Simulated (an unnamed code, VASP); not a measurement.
One calculation of Cr, two programs

```
CELL_PARAMETERS angstrom
-1.37539 1.37539 1.37539
1.37539 -1.37539 1.37539
1.37539 1.37539 -1.37539
ATOMIC_POSITIONS crystal
Cr 0.00000 0.00000 0.00000
```

Alike in both runs: task single point; functional LDA; k mesh 22 × 22 × 22; occupations gaussian, width 0.05 eV; no spin polarisation.

|  | VASP | unnamed code |
| --- | --- | --- |
| version | VASP 6.6.1 | unnamed code |
| potentials or method | VASP PAW LDA potentials, release 64 (Cr_pv) | scalar-relativistic, plane waves, PAW |
| plane-wave cutoff (eV) | 520 | 420 |
| valence electrons in the cell | 12 | 14 |

```csv
,VASP,unnamed code,unnamed code less VASP
gap on the k mesh at the Fermi level (eV),none,none,-
pressure (GPa),13.6,13.4,-0.15
```

A gap of «none» marks a metal or a gap that the smearing closes. The two sets of potentials don't hold the same shells in valence.

Caveats: the run has no spin polarisation. Spin polarisation is off, so any magnetic state and its effect on volume and gap are missing.

How long it took:

- unnamed code: 2 s of wall time on 1 thread of an Arm Neoverse V2, started by `dft run input.yaml --threads 1 --pin off --max-ram 2560MiB --backend cpu --events-out ev --progress --plain --runs-dir out`.

Each run was timed once on a host shared with other jobs, which can slow it. A time includes anything else that the run computed. The unnamed code was a development build. These times show the scale of the cost.
